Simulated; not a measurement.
CeSb:

```
Ce Sb
1.0
     0.00000    3.19950    3.19950
     3.19950    0.00000    3.19950
     3.19950    3.19950    0.00000
Ce Sb
1 1
Cartesian
  0.0000 0.0000 0.0000
  3.1995 3.1995 3.1995
```

Alike in all runs: program unnamed; functional PBEsol; potentials or basis built-in PAW; cutoff 420 eV (not typed: the program's choice for these potentials); k mesh 7 × 7 × 7; occupations fermi-dirac, width 0.05 eV.

The same cell was started in several ways:

```csv
start,free energy over the lowest (meV/atom),net moment (μB),site or absolute moments (μB),gap
"collinear spin, ferromagnetic start of up to 2.5 μB",0.0,0.84,Ce +0.79; Sb -0.03,none (metal or under the smearing width)
"collinear spin, random start of up to 0.81 μB",0.0,-0.84,Ce -0.79; Sb +0.03,none (metal or under the smearing width)
no spin polarisation,23.6,-,-,none (metal or under the smearing width)
"collinear spin, ferromagnetic start of up to 1 μB",0.0,0.84,Ce +0.79; Sb -0.03,none (metal or under the smearing width)
```

Allowing spin polarisation gains 24 meV/atom. A still lower state may exist.

Caveats: without U or exact exchange the f levels are misplaced, which can close gaps and shift moments and volumes; the magnetic or orbital state may not be the lowest (some runs); spin-orbit coupling is left out, which moves the levels of the heavy elements (some runs).

Cost: 4 timed runs behind this (PBEsol single point; inputs of 2 atoms) took 2.2 to 8.6 s of wall time each, on 2 threads of Arm Neoverse N1. Launch command: `dft run input.yaml --threads 2 --pin off --max-ram 5632MiB --backend cpu --events-out ev --progress --plain --runs-dir out`. The hosts were shared, so the times are rough. The program was a development build.
